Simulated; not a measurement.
# SnS2: a vibration from a frozen displacement

Computed with DFT PBE+D3(BJ), scalar-relativistic, plane waves, PAW. The runs took a 420 eV cutoff, a Γ-centred 6×6×6 mesh and Gaussian smearing (0.05 eV). No spin polarisation. Energies are free energies at this smearing, counted from the undisturbed cell; pressure is positive in compression.

The starting cell (relaxed at this level):

```yaml
crystal:
  lattice:
    - [-3.66974, 0.00000, 5.79992]
    - [-3.66974, 0.00000, -5.79992]
    - [3.66974, -6.35618, 0.00000]
  atoms:
    - { symbol: Sn, position: [0.50000, 0.50000, 0.50000] }
    - { symbol: Sn, position: [0.50000, 0.50000, 0.00000] }
    - { symbol: Sn, position: [0.00000, 0.00000, 0.50000] }
    - { symbol: Sn, position: [0.00000, 0.00000, 0.00000] }
    - { symbol: S, position: [0.29409, 0.03924, 0.33333] }
    - { symbol: S, position: [0.29409, 0.03924, 0.83333] }
    - { symbol: S, position: [0.79409, 0.53924, 0.33333] }
    - { symbol: S, position: [0.79409, 0.53924, 0.83333] }
    - { symbol: S, position: [0.70591, 0.96076, 0.16667] }
    - { symbol: S, position: [0.70591, 0.96076, 0.66667] }
    - { symbol: S, position: [0.20591, 0.46076, 0.16667] }
    - { symbol: S, position: [0.20591, 0.46076, 0.66667] }
```

Atom 1 (Sn) is moved by x along the Cartesian unit vector (1.000, 0.000, 0.000); the cell and all other atoms stay fixed. The cell's volume is 270.57 Å³; the moved atoms weigh 118.710 u together and the others 612.610 u.

| x (Å) | ΔE (meV/cell) | total force on the moved atoms along the move (eV/Å) | pressure (GPa) |
| --- | --- | --- | --- |
| -0.1000 | 56.28 | 1.1293 | 0.0926 |
| -0.0500 | 14.04 | 0.5619 | 0.0247 |
| 0.0000 | 0.00 | 0.0000 | 0.0020 |
| 0.0750 | 31.61 | -0.8446 | 0.0529 |

Q: What frequency belongs to this motion?

A: The force constant is k = −dF/dx = 11.247 eV/Å², from the parabola through x = -0.0500, 0 and 0.0750. In every cell the moved atoms swing against the rest, so the mass is μ = m₁m₂/(m₁ + m₂) = 99.441 u, and ν̃ = 521.5 cm⁻¹ × √(|k|/μ) = 175 cm⁻¹. The pattern needn't be a normal mode: ν̃² is then a weighted mean of the squared nonzero frequencies at the zone centre of this cell, taken without macroscopic field, so it lies between the lowest and the highest of them.

Q: How far does the harmonic law reach?

A: At x = -0.100 Å, kx²/2 = 56.24 meV against the computed 56.28 meV (+0.1 %): the well is still close to harmonic there.

Cost: 4 runs of about 5.5 core-minutes in all, on Intel Xeon Platinum 8259CL (Skylake/Cascade Lake) (shared hosts).